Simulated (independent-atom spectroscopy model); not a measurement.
Ion backscattering of CaCo₂P₂

Material: CaCo₂P₂, density 5.188 g/cm³ (from a DFT-relaxed cell). Simulated ion backscattering from a thin film (Rutherford cross sections with L'Ecuyer screening, mean atomic weights, no energy loss or resonances); ideal resolution, and atoms about as light as the ion give no peak.

Conditions: 1.5 MeV ⁴He ions, scattering angle 120°.

```
energy (keV)  assignment  relative intensity  kinematic factor  cross section (b/sr)
        1015           P                30.5            0.6770                 0.902
        1110          Ca                27.3            0.7403                  1.61
        1223          Co               100.0            0.8154                  2.95
```

Q: How do the shares of the listed intensity compare with the atomic fractions?

A: Co: 63.4 % of the intensity, 40.0 % of the atoms; P: 19.3 % of the intensity, 40.0 % of the atoms; Ca: 17.3 % of the intensity, 20.0 % of the atoms. The Rutherford cross section grows roughly as Z².
